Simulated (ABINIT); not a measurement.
# MnPt3 (Pm-3m) in ABINIT: reference runs

Aim: a first look at MnPt3 with PBE, on the cell as given.

Everything below comes from runs of ABINIT 10.8.3 (patched build). Logs are shortened: lines on timing, memory, paths and dates and some standing lists are left out, and cuts for length are marked. The log counts tension as positive stress, the text compression.

## (1) Starting point

It takes space group Pm-3m (No. 221, cubic). The conventional cell has a = 3.900 Å, b = 3.900 Å, c = 3.900 Å, α = 90.00°, β = 90.00°, γ = 90.00°. Pt (site symmetry 4/mmm) has 8 Pt at 2.76 Å and 4 Mn at 2.76 Å as nearest neighbours. Mn (site symmetry m-3m) has 12 Pt at 2.76 Å as nearest neighbours.

## (2) Single point, PBE, collinear spin, ferromagnetic start

run.abi reads:

```
pp_dirpath "./"
pseudos "Pt.GGA_PBE-JTH.xml, Mn.GGA_PBE-JTH.xml"

acell 3*1.0
rprim
     7.3699318860     0.0000000000     0.0000000000
     0.0000000000     7.3699318860     0.0000000000
     0.0000000000     0.0000000000     7.3699318860
ntypat 2
znucl 78 25
natom 4
typat 1 1 1 2
xred
     0.5000000000     0.5000000000     0.0000000000
     0.5000000000     0.0000000000     0.5000000000
     0.0000000000     0.5000000000     0.5000000000
     0.0000000000     0.0000000000     0.0000000000

ecut 26.0
pawecutdg 48.0
pawxcdev 0

kptopt 1
ngkpt 7 7 7
nshiftk 1
shiftk 0.0 0.0 0.0

ixc 11

nband 28
occopt 3
tsmear 0.05 eV

nsppol 2
spinat
     0.0000000000     0.0000000000     0.0000000000
     0.0000000000     0.0000000000     0.0000000000
     0.0000000000     0.0000000000     0.0000000000
     0.0000000000     0.0000000000     4.0000000000

nstep 100
tolvrs 1.0e-9

iomode 3
prtwf 0
prtden 0
prteig 0
prtebands 0
enunit 2
```

Potentials or basis: JTH PAW PBE v2.0.

Started as:

```sh
$ abinit run.abi > log 2>&1
```

run.abo:

```text
.Version 10.8.3 of ABINIT
 Symmetries : space group Pm -3 m (#221); Bravais cP (primitive cubic)
================================================================================
 Values of the parameters that define the memory need of the present run
     intxc =       0    ionmov =       0      iscf =      17    lmnmax =      18
     lnmax =       6     mgfft =      36  mpssoang =       3    mqgrid =    3001
     natom =       4  nloc_mem =       2    nspden =       2   nspinor =       1
    nsppol =       2      nsym =      48    n1xccc =       1    ntypat =       2
    occopt =       3   xclevel =       2
       mpw =        2552          nfft =       46656          nkpt =          20
 PAW method is used; the additional fine FFT grid is defined by:
   mgfftf=        48    nfftf =    110592
================================================================================
================================================================================

--------------------------------------------------------------------------------
------------- Echo of variables that govern the present computation ------------
--------------------------------------------------------------------------------
 -outvars: echo values of preprocessed input variables --------
            acell      1.0000000000E+00  1.0000000000E+00  1.0000000000E+00 Bohr
              amu      1.95080000E+02  5.49380500E+01
             ecut      2.60000000E+01 Hartree
           enunit           2
              ixc          11
         kptrlatt        7    0    0      0    7    0      0    0    7
          kptrlen      5.15895232E+01
            natom           4
            nband          28
            ngfft          36      36      36
          ngfftdg          48      48      48
             nkpt          20
           nspden           2
           nsppol           2
            nstep         100
             nsym          48
           ntypat           2
           occopt           3
        pawecutdg      4.80000000E+01 Hartree
         pawxcdev           0
           prtden           0
        prtebands           0
           prteig           0
            prtwf           0
            rprim      7.3699318860E+00  0.0000000000E+00  0.0000000000E+00
                       0.0000000000E+00  7.3699318860E+00  0.0000000000E+00
                       0.0000000000E+00  0.0000000000E+00  7.3699318860E+00
          spgroup         221
           spinat      0.0000000000E+00  0.0000000000E+00  0.0000000000E+00
                       0.0000000000E+00  0.0000000000E+00  0.0000000000E+00
                       0.0000000000E+00  0.0000000000E+00  0.0000000000E+00
                       0.0000000000E+00  0.0000000000E+00  4.0000000000E+00
           tolvrs      1.00000000E-09
           tsmear      1.83746611E-03 Hartree
            typat      1  1  1  2
           useylm           1
           xangst      1.9499999987E+00  1.9499999987E+00  0.0000000000E+00
                       1.9499999987E+00  0.0000000000E+00  1.9499999987E+00
                       0.0000000000E+00  1.9499999987E+00  1.9499999987E+00
                       0.0000000000E+00  0.0000000000E+00  0.0000000000E+00
            xcart      3.6849659430E+00  3.6849659430E+00  0.0000000000E+00
                       3.6849659430E+00  0.0000000000E+00  3.6849659430E+00
                       0.0000000000E+00  3.6849659430E+00  3.6849659430E+00
                       0.0000000000E+00  0.0000000000E+00  0.0000000000E+00
             xred      5.0000000000E-01  5.0000000000E-01  0.0000000000E+00
                       5.0000000000E-01  0.0000000000E+00  5.0000000000E-01
                       0.0000000000E+00  5.0000000000E-01  5.0000000000E-01
                       0.0000000000E+00  0.0000000000E+00  0.0000000000E+00
            znucl       78.00000   25.00000

================================================================================

 chkinp: Checking input parameters for consistency.

================================================================================
== DATASET  1 ==================================================================

--- !DatasetInfo
[... 152 lines left out ...]
    3       0.000000000000      0.000000000000      0.000000000000
    4       0.000000000000      0.000000000000      0.000000000000

 cartesian coordinates (angstrom) at end:
    1      1.94999999866638     1.94999999866638     0.00000000000000
    2      1.94999999866638     0.00000000000000     1.94999999866638
    3      0.00000000000000     1.94999999866638     1.94999999866638
    4      0.00000000000000     0.00000000000000     0.00000000000000

 cartesian forces (hartree/bohr) at end:
    1     -0.00000000000000    -0.00000000000000    -0.00000000000000
    2     -0.00000000000000    -0.00000000000000    -0.00000000000000
    3     -0.00000000000000    -0.00000000000000    -0.00000000000000
    4     -0.00000000000000    -0.00000000000000    -0.00000000000000
 frms,max,avg= 0.0000000E+00 0.0000000E+00   0.000E+00  0.000E+00  0.000E+00 h/b

 cartesian forces (eV/Angstrom) at end:
    1     -0.00000000000000    -0.00000000000000    -0.00000000000000
    2     -0.00000000000000    -0.00000000000000    -0.00000000000000
    3     -0.00000000000000    -0.00000000000000    -0.00000000000000
    4     -0.00000000000000    -0.00000000000000    -0.00000000000000
 frms,max,avg= 0.0000000E+00 0.0000000E+00   0.000E+00  0.000E+00  0.000E+00 e/A
 length scales=  1.000000000000  1.000000000000  1.000000000000 bohr
              =  0.529177210544  0.529177210544  0.529177210544 angstroms
 Fermi (or HOMO) energy (hartree) =   0.32875   Average Vxc (hartree)=  -0.45107
 Magnetization (Bohr magneton)=  4.23017877E+00
 Total spin up =  2.46150894E+01   Total spin down =  2.03849106E+01
 Eigenvalues (hartree) for nkpt=  20  k points, SPIN UP:
 kpt#   1, nband= 28, wtk=  0.00292, kpt=  0.0000  0.0000  0.0000 (reduced coord)
  -2.64968   -1.50069   -1.50069   -1.50069   -0.03023    0.07199    0.09474    0.09474
   0.10213    0.10213    0.10213    0.20536    0.20536    0.20536    0.26893    0.26893
   0.31312    0.31312    0.32073    0.32073    0.32073    0.33146    0.34810    0.34810
   0.34810    0.39430    0.39430    0.39430
      occupation numbers for kpt#   1
   1.00000    1.00000    1.00000    1.00000    1.00000    1.00000    1.00000    1.00000
   1.00000    1.00000    1.00000    1.00000    1.00000    1.00000    1.00000    1.00000
   0.99980    0.99980    0.98746    0.98746    0.98746    0.18597    0.00003    0.00003
   0.00003    0.00000    0.00000    0.00000
 prteigrs : prtvol=0 or 1, do not print more k-points.

 Eigenvalues (hartree) for nkpt=  20  k points, SPIN DOWN:
 kpt#   1, nband= 28, wtk=  0.00292, kpt=  0.0000  0.0000  0.0000 (reduced coord)
  -2.49857   -1.35277   -1.35277   -1.35277   -0.02625    0.07660    0.10817    0.10817
   0.11089    0.11089    0.11089    0.23024    0.23024    0.23024    0.29322    0.29322
   0.33663    0.35381    0.35381    0.35381    0.40139    0.40139    0.40139    0.40982
   0.40982    0.42418    0.42418    0.42418
      occupation numbers for kpt#   1
   1.00000    1.00000    1.00000    1.00000    1.00000    1.00000    1.00000    1.00000
   1.00000    1.00000    1.00000    1.00000    1.00000    1.00000    1.00000    1.00000
   0.01355    0.00000    0.00000    0.00000    0.00000    0.00000    0.00000    0.00000
   0.00000    0.00000    0.00000    0.00000
 prteigrs : prtvol=0 or 1, do not print more k-points.

 Fermi (or HOMO) energy (eV) =   8.94579   Average Vxc (eV)= -12.27422
 Eigenvalues (   eV  ) for nkpt=  20  k points, SPIN UP:
 kpt#   1, nband= 28, wtk=  0.00292, kpt=  0.0000  0.0000  0.0000 (reduced coord)
 -72.10149  -40.83574  -40.83574  -40.83574   -0.82250    1.95882    2.57788    2.57788
   2.77910    2.77910    2.77910    5.58817    5.58817    5.58817    7.31796    7.31796
   8.52032    8.52032    8.72749    8.72749    8.72749    9.01961    9.47241    9.47241
   9.47241   10.72935   10.72935   10.72935
 prteigrs : prtvol=0 or 1, do not print more k-points.

 Eigenvalues (   eV  ) for nkpt=  20  k points, SPIN DOWN:
 kpt#   1, nband= 28, wtk=  0.00292, kpt=  0.0000  0.0000  0.0000 (reduced coord)
 -67.98957  -36.81069  -36.81069  -36.81069   -0.71443    2.08453    2.94356    2.94356
   3.01746    3.01746    3.01746    6.26514    6.26514    6.26514    7.97901    7.97901
   9.16016    9.62773    9.62773    9.62773   10.92238   10.92238   10.92238   11.15179
  11.15179   11.54265   11.54265   11.54265
 prteigrs : prtvol=0 or 1, do not print more k-points.

--- !EnergyTerms
iteration_state     : {dtset: 1, }
comment             : Components of total free energy in Hartree
kinetic             :  3.66865602932875E+01
hartree             :  3.19917778727161E+01
xc                  : -1.24199767006252E+01
Ewald energy        : -1.60338216865570E+02
psp_core            :  1.41101727256319E+01
local_psp           : -9.54392252794705E+01
PAW spherical_terms : -5.27424244739958E-01
internal            : -1.85936332198770E+02
'-kT*entropy'       : -8.62520980512582E-04
total_energy        : -1.85937194719751E+02
total_energy_eV     : -5.05960882301332E+03
...

--- !EnergyTermsDC
iteration_state     : {dtset: 1, }
comment             : '"Double-counting" decomposition of free energy'
band_energy         : -6.22532090523980E+00
Ewald energy        : -1.60338216865570E+02
psp_core            :  1.41101727256319E+01
xc_dc               : -2.94687930566208E+01
PAW spherical_terms : -4.01418412216958E+00
internal            : -1.85936342223968E+02
'-kT*entropy'       : -8.62520980512582E-04
total_energy_dc     : -1.85937204744949E+02
total_energy_dc_eV  : -5.05960909581286E+03
...

--- !EnergyTermsWithPAWCore
iteration_state     : {dtset: 1, }
comment             : 'Components of total free energy, including PAW core contributions'
Total energy        : -5.63999101547728E+04
Total energy DC     : -5.63999101647980E+04
Total energy (eV)   : -1.53471973946015E+06
Total energy DC (eV): -1.53471973973295E+06
...

 Cartesian components of stress tensor (hartree/bohr^3)
  sigma(1 1)= -1.82298734E-04  sigma(3 2)=  0.00000000E+00
  sigma(2 2)= -1.82298734E-04  sigma(3 1)=  0.00000000E+00
  sigma(3 3)= -1.82298734E-04  sigma(2 1)=  0.00000000E+00

-Cartesian components of stress tensor (GPa)         [Pressure=  5.3634E+00 GPa]
- sigma(1 1)= -5.36341394E+00  sigma(3 2)=  0.00000000E+00
- sigma(2 2)= -5.36341394E+00  sigma(3 1)=  0.00000000E+00
- sigma(3 3)= -5.36341394E+00  sigma(2 1)=  0.00000000E+00

== END DATASET(S) ==============================================================
================================================================================

 -outvars: echo values of variables after computation  --------
            acell      1.0000000000E+00  1.0000000000E+00  1.0000000000E+00 Bohr
           etotal     -1.8593720474E+02
            fcart     -0.0000000000E+00 -0.0000000000E+00 -0.0000000000E+00
                      -0.0000000000E+00 -0.0000000000E+00 -0.0000000000E+00
                      -0.0000000000E+00 -0.0000000000E+00 -0.0000000000E+00
                      -0.0000000000E+00 -0.0000000000E+00 -0.0000000000E+00
            rprim      7.3699318860E+00  0.0000000000E+00  0.0000000000E+00
                       0.0000000000E+00  7.3699318860E+00  0.0000000000E+00
                       0.0000000000E+00  0.0000000000E+00  7.3699318860E+00
           strten     -1.8229873446E-04 -1.8229873446E-04 -1.8229873446E-04
                       0.0000000000E+00  0.0000000000E+00  0.0000000000E+00
           xangst      1.9499999987E+00  1.9499999987E+00  0.0000000000E+00
                       1.9499999987E+00  0.0000000000E+00  1.9499999987E+00
                       0.0000000000E+00  1.9499999987E+00  1.9499999987E+00
                       0.0000000000E+00  0.0000000000E+00  0.0000000000E+00
             xred      5.0000000000E-01  5.0000000000E-01  0.0000000000E+00
                       5.0000000000E-01  0.0000000000E+00  5.0000000000E-01
                       0.0000000000E+00  5.0000000000E-01  5.0000000000E-01
                       0.0000000000E+00  0.0000000000E+00  0.0000000000E+00
 Calculation completed.
```

It took 4.5 min on 1 thread of Arm Neoverse V1, shared host; peak memory 0.24 GiB.

Results:

* Free energy: -5059.6091 eV
* Pressure: 5.4 GPa
* Band gap on the k mesh: none (metal or under the smearing width)
* Net moment: 4.23 μB per cell
* Site moments: Pt +0.15; Mn +3.66 μB
* Valence electrons inside the program's atomic spheres: Pt 8.64; Mn 13.10

The run has no spin-orbit coupling, so splittings on Pt are missing.
